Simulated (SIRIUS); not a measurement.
# MnAu in SIRIUS: convergence with smearing width

Input of the first run (smearing width 0.3 eV); the others differ in this setting and in those tied to it:

File sirius.json:

```json
{
  "control": {
    "processing_unit": "cpu",
    "std_evp_solver_name": "lapack",
    "gen_evp_solver_name": "lapack",
    "verbosity": 2,
    "print_forces": true,
    "ortho_rf": true,
    "use_second_variation": true,
    "rmt_max": 3.0,
    "num_bands_to_print": 24,
    "save_wf": true
  },
  "parameters": {
    "electronic_structure_method": "full_potential_lapwlo",
    "xc_functionals": ["XC_LDA_X", "XC_LDA_C_PW"],
    "core_relativity": "dirac",
    "valence_relativity": "iora",
    "num_fv_states": 39,
    "smearing": "fermi_dirac",
    "smearing_width": 0.0110247967,
    "pw_cutoff": 20,
    "gk_cutoff": 3.67,
    "lmax_apw": 11,
    "lmax_rho": 8,
    "lmax_pot": 8,
    "num_mag_dims": 1,
    "auto_rmt": 0,
    "ngridk": [8, 8, 8],
    "shiftk": [0, 0, 0],
    "num_dft_iter": 80,
    "energy_tol": 1e-07,
    "density_tol": 1e-05,
    "use_symmetry": true
  },
  "settings": {"tol_ne": 1e-10},
  "iterative_solver": {"type": "exact"},
  "mixer": {"type": "anderson", "beta": 0.4, "max_history": 8},
  "unit_cell": {
    "lattice_vectors": [[6.0617842264, 0.0, 0.0], [0.0, 6.0617842264, 0.0], [0.0, 0.0, 6.0617842264]],
    "atom_types": ["Au", "Mn"],
    "atom_files": {"Au": "Au.json", "Mn": "Mn.json"},
    "atoms": {"Au": [[0.0, 0.0, 0.0, 0.0, 0.0, 0.0]], "Mn": [[0.5, 0.5, 0.5, 0.0, 0.0, 4.0]]}
  }
}
```

Contents of Au.json:

```json
{
  "name": "gold",
  "symbol": "Au",
  "number": 79,
  "mass": 196.966569,
  "rmin": 1e-06,
  "rmt": 2.65,
  "nrmt": 800,
  "rinf": 13.44,
  "core": "1s2s2p3s3p3d4s4p4d",
  "valence": [
    {"basis": [{"enu": 0.06, "dme": 0, "n": 0, "auto": 0}, {"enu": 0.06, "dme": 1, "n": 0, "auto": 0}]},
    {"l": 0, "n": 1, "basis": [{"enu": 0.16, "dme": 0, "n": 0, "auto": 0}]},
    {"l": 1, "n": 2, "basis": [{"enu": 0.16, "dme": 0, "n": 0, "auto": 0}]},
    {"l": 2, "n": 3, "basis": [{"enu": 0.16, "dme": 0, "n": 0, "auto": 0}]},
    {"l": 3, "n": 4, "basis": [{"enu": 0.16, "dme": 0, "n": 0, "auto": 0}]},
    {"l": 4, "n": 5, "basis": [{"enu": 0.16, "dme": 0, "n": 0, "auto": 0}]}
  ],
  "lo": [
    {"l": 0, "basis": [{"enu": 0.16, "dme": 0, "n": 0, "auto": 0}, {"enu": 0.16, "dme": 1, "n": 0, "auto": 0}]},
    {
      "l": 0,
      "basis": [{"enu": -3.5944, "dme": 0, "n": 5, "auto": 1}, {"enu": -3.5944, "dme": 1, "n": 5, "auto": 1}]
    },
    {
      "l": 0,
      "basis": [{"enu": -3.5944, "dme": 1, "n": 5, "auto": 1}, {"enu": 0.16, "dme": 0, "n": 0, "auto": 0}]
    },
    {"l": 0, "basis": [{"enu": 0.16, "dme": 0, "n": 0, "auto": 0}, {"enu": 2.4384, "dme": 0, "n": 0, "auto": 0}]},
    {"l": 1, "basis": [{"enu": 0.16, "dme": 0, "n": 0, "auto": 0}, {"enu": 0.16, "dme": 1, "n": 0, "auto": 0}]},
    {
      "l": 1,
      "basis": [{"enu": -1.8179, "dme": 0, "n": 5, "auto": 1}, {"enu": -1.8179, "dme": 1, "n": 5, "auto": 1}]
    },
    {
      "l": 1,
      "basis": [{"enu": -1.8179, "dme": 1, "n": 5, "auto": 1}, {"enu": 0.16, "dme": 0, "n": 0, "auto": 0}]
    },
    {"l": 1, "basis": [{"enu": 0.16, "dme": 0, "n": 0, "auto": 0}, {"enu": 2.7801, "dme": 0, "n": 0, "auto": 0}]},
    {"l": 2, "basis": [{"enu": 0.16, "dme": 0, "n": 0, "auto": 0}, {"enu": 0.16, "dme": 1, "n": 0, "auto": 0}]},
    {"l": 2, "basis": [{"enu": 0.16, "dme": 1, "n": 0, "auto": 0}, {"enu": 0.16, "dme": 2, "n": 0, "auto": 0}]},
    {"l": 2, "basis": [{"enu": 0.16, "dme": 0, "n": 0, "auto": 0}, {"enu": 2.3814, "dme": 0, "n": 0, "auto": 0}]},
    {"l": 3, "basis": [{"enu": 0.16, "dme": 0, "n": 0, "auto": 0}, {"enu": 0.16, "dme": 1, "n": 0, "auto": 0}]},
    {
      "l": 3,
      "basis": [{"enu": -2.6291, "dme": 0, "n": 4, "auto": 1}, {"enu": -2.6291, "dme": 1, "n": 4, "auto": 1}]
    },
    {
      "l": 3,
      "basis": [{"enu": -2.6291, "dme": 1, "n": 4, "auto": 1}, {"enu": 0.16, "dme": 0, "n": 0, "auto": 0}]
    },
    {"l": 3, "basis": [{"enu": 0.16, "dme": 0, "n": 0, "auto": 0}, {"enu": 3.4637, "dme": 0, "n": 0, "auto": 0}]},
    {"l": 4, "basis": [{"enu": 0.16, "dme": 0, "n": 0, "auto": 0}, {"enu": 0.16, "dme": 1, "n": 0, "auto": 0}]},
    {"l": 4, "basis": [{"enu": 0.16, "dme": 0, "n": 0, "auto": 0}, {"enu": 2.8941, "dme": 0, "n": 0, "auto": 0}]}
  ],
  "free_atom": [... radial grid and density of the free atom, the start of the SCF ...]
}
```

The input Mn.json:

```json
{
  "name": "manganese",
  "symbol": "Mn",
  "number": 25,
  "mass": 54.938045,
  "rmin": 1e-06,
  "rmt": 2.4,
  "nrmt": 800,
  "rinf": 15.98,
  "core": "1s2s2p",
  "valence": [
    {"basis": [{"enu": 0.06, "dme": 0, "n": 0, "auto": 0}, {"enu": 0.06, "dme": 1, "n": 0, "auto": 0}]},
    {"l": 0, "n": 1, "basis": [{"enu": 0.16, "dme": 0, "n": 0, "auto": 0}]},
    {"l": 1, "n": 2, "basis": [{"enu": 0.16, "dme": 0, "n": 0, "auto": 0}]},
    {"l": 2, "n": 3, "basis": [{"enu": 0.16, "dme": 0, "n": 0, "auto": 0}]},
    {"l": 3, "n": 4, "basis": [{"enu": 0.16, "dme": 0, "n": 0, "auto": 0}]}
  ],
  "lo": [
    {"l": 0, "basis": [{"enu": 0.16, "dme": 0, "n": 0, "auto": 0}, {"enu": 0.16, "dme": 1, "n": 0, "auto": 0}]},
    {
      "l": 0,
      "basis": [{"enu": -2.779, "dme": 0, "n": 3, "auto": 1}, {"enu": -2.779, "dme": 1, "n": 3, "auto": 1}]
    },
    {"l": 0, "basis": [{"enu": -2.779, "dme": 1, "n": 3, "auto": 1}, {"enu": 0.16, "dme": 0, "n": 0, "auto": 0}]},
    {"l": 0, "basis": [{"enu": 0.16, "dme": 0, "n": 0, "auto": 0}, {"enu": 2.9378, "dme": 0, "n": 0, "auto": 0}]},
    {"l": 1, "basis": [{"enu": 0.16, "dme": 0, "n": 0, "auto": 0}, {"enu": 0.16, "dme": 1, "n": 0, "auto": 0}]},
    {
      "l": 1,
      "basis": [{"enu": -1.6472, "dme": 0, "n": 3, "auto": 1}, {"enu": -1.6472, "dme": 1, "n": 3, "auto": 1}]
    },
    {
      "l": 1,
      "basis": [{"enu": -1.6472, "dme": 1, "n": 3, "auto": 1}, {"enu": 0.16, "dme": 0, "n": 0, "auto": 0}]
    },
    {"l": 1, "basis": [{"enu": 0.16, "dme": 0, "n": 0, "auto": 0}, {"enu": 3.3544, "dme": 0, "n": 0, "auto": 0}]},
    {"l": 2, "basis": [{"enu": 0.16, "dme": 0, "n": 0, "auto": 0}, {"enu": 0.16, "dme": 1, "n": 0, "auto": 0}]},
    {"l": 2, "basis": [{"enu": 0.16, "dme": 1, "n": 0, "auto": 0}, {"enu": 0.16, "dme": 2, "n": 0, "auto": 0}]},
    {"l": 2, "basis": [{"enu": 0.16, "dme": 0, "n": 0, "auto": 0}, {"enu": 2.8683, "dme": 0, "n": 0, "auto": 0}]},
    {"l": 3, "basis": [{"enu": 0.16, "dme": 0, "n": 0, "auto": 0}, {"enu": 0.16, "dme": 1, "n": 0, "auto": 0}]},
    {"l": 3, "basis": [{"enu": 0.16, "dme": 0, "n": 0, "auto": 0}, {"enu": 3.1808, "dme": 0, "n": 0, "auto": 0}]}
  ],
  "free_atom": [... radial grid and density of the free atom, the start of the SCF ...]
}
```

File sirius_start.json:

```json
{
  "control": {
    "processing_unit": "cpu",
    "std_evp_solver_name": "lapack",
    "gen_evp_solver_name": "lapack",
    "verbosity": 1,
    "print_forces": false,
    "ortho_rf": true,
    "use_second_variation": true,
    "rmt_max": 3.0,
    "num_bands_to_print": 24,
    "save_wf": false
  },
  "parameters": {
    "electronic_structure_method": "full_potential_lapwlo",
    "xc_functionals": ["XC_LDA_X", "XC_LDA_C_PW"],
    "core_relativity": "dirac",
    "valence_relativity": "iora",
    "num_fv_states": 39,
    "smearing": "fermi_dirac",
    "smearing_width": 0.0055123983,
    "pw_cutoff": 20,
    "gk_cutoff": 2.93,
    "lmax_apw": 11,
    "lmax_rho": 8,
    "lmax_pot": 8,
    "num_mag_dims": 1,
    "auto_rmt": 0,
    "ngridk": [3, 3, 3],
    "shiftk": [0, 0, 0],
    "num_dft_iter": 30,
    "energy_tol": 0.01,
    "density_tol": 0.05,
    "use_symmetry": true
  },
  "settings": {"tol_ne": 1e-10},
  "iterative_solver": {"type": "exact"},
  "mixer": {"type": "anderson", "beta": 0.4, "max_history": 8},
  "unit_cell": {
    "lattice_vectors": [[6.0617842264, 0.0, 0.0], [0.0, 6.0617842264, 0.0], [0.0, 0.0, 6.0617842264]],
    "atom_types": ["Au", "Mn"],
    "atom_files": {"Au": "Au.json", "Mn": "Mn.json"},
    "atoms": {"Au": [[0.0, 0.0, 0.0, 0.0, 0.0, 0.0]], "Mn": [[0.5, 0.5, 0.5, 0.0, 0.0, 4.0]]}
  }
}
```

Potentials or basis: all-electron FP-LAPW, apw+lo standard.

Command:

```sh
$ OMP_NUM_THREADS=1 sirius.scf --input=sirius_start.json --output=start.json
$ OMP_NUM_THREADS=1 sirius.scf --input=sirius.json --output=output.json --task=1
```

The cell comes from a database or a generator and needn't be the stable form of this composition.

Hardware: 1 thread of Arm Neoverse V1, on a shared host.

```
smearing width  energy less the tightest run, at zero smearing (meV/atom)  SCF cycles  CPU time (s)  peak memory (GiB)
        0.3 eV                                                     -28.78          13           170               0.73
        0.2 eV                                                       0.42          12           160               0.72
        0.1 eV                                                       1.78          12           160               0.72
       0.05 eV                                                      -0.32          13           170               0.72
      0.025 eV                                                      -0.08          13           170               0.72
       0.01 eV                                                       0.00          12           160               0.72
```

Against the tightest run, the energy stays within 1 meV/atom from 0.05 eV on. Narrower smearing needs a denser k mesh, so at a fixed mesh the narrowest width isn't the most accurate. The tightest run that finished is the yardstick and may itself not be fully converged.

Caveat, for the tightest run too: the starting moments collapsed, and a magnetic state may lie lower. The run has no spin-orbit coupling, so splittings on Au are missing.
